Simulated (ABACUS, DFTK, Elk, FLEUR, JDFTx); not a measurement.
KCl: energy against volume and a worked fit

Space group Fm-3m (No. 225). a = 6.293 Å, b = 6.293 Å, c = 6.293 Å, α = 90.00°, β = 90.00°, γ = 90.00°
```csv
atom,site,symmetry,x,y,z
K,4a,m-3m,0.0000,0.0000,0.0000
Cl,4b,m-3m,0.5000,0.0000,0.0000
```

The cell was scaled at fixed shape and fractions and run with JDFTx, PseudoDojo-SR-PBEsol-0.4.1-standard with smoothed tails, cutoff 1007 eV; PBEsol, k mesh 7 × 7 × 7 on the cell of 2 atoms, fermi-dirac occupations of 0.05 eV, no spin polarisation, no spin-orbit coupling. Energies are those that the program minimises, any entropy of the smearing included.

```tsv
V (Å³/atom)	energy over the lowest row (meV/atom)
29.2819	2.552
29.9049	?
30.5279	0.000
31.1509	0.973
31.7739	3.218
32.3969	6.587
33.0200	10.950
```

Q: Fit the third-order Birch-Murnaghan form, give V0, B0 and B′, and predict the energy left open.

A: With y = (V0/V)^(2/3), E = E0 + (9 V0 B0/16) [(y - 1)³ B′ + (y - 1)² (6 - 4y)]. Least squares through the rows shown give V0 = 30.4060 Å³/atom, E0 = -0.028 meV, B0 = 18.45 GPa (1 eV/Å³ = 160.218 GPa) and B′ = 4.99, with a largest miss of 0.003 meV. At V = 29.9049 the form with these constants gives 0.464 meV; the run gave 0.462 meV an atom. Other set-ups at this level, from all their volumes (Å³/atom, GPa): ABACUS, PseudoDojo NC SR 0.4.1 PBEsol standard, plane waves: V0 30.406, B0 18.45; DFTK, PseudoDojo SR PBEsol 0.4.1 standard (PBEsol): V0 30.406, B0 18.45; Elk, all-electron APW+lo, large basis: V0 30.424, B0 18.43; FLEUR, all-electron, FLAPW: V0 30.429, B0 18.5.

Wall-clock times with 2 atoms in the input, where recorded: PBEsol single point in Elk, 3.5 min on 4 threads of AMD EPYC 7R43 (Zen 3). Each time covers all that its run computed. The hosts were shared, so the times are rough.
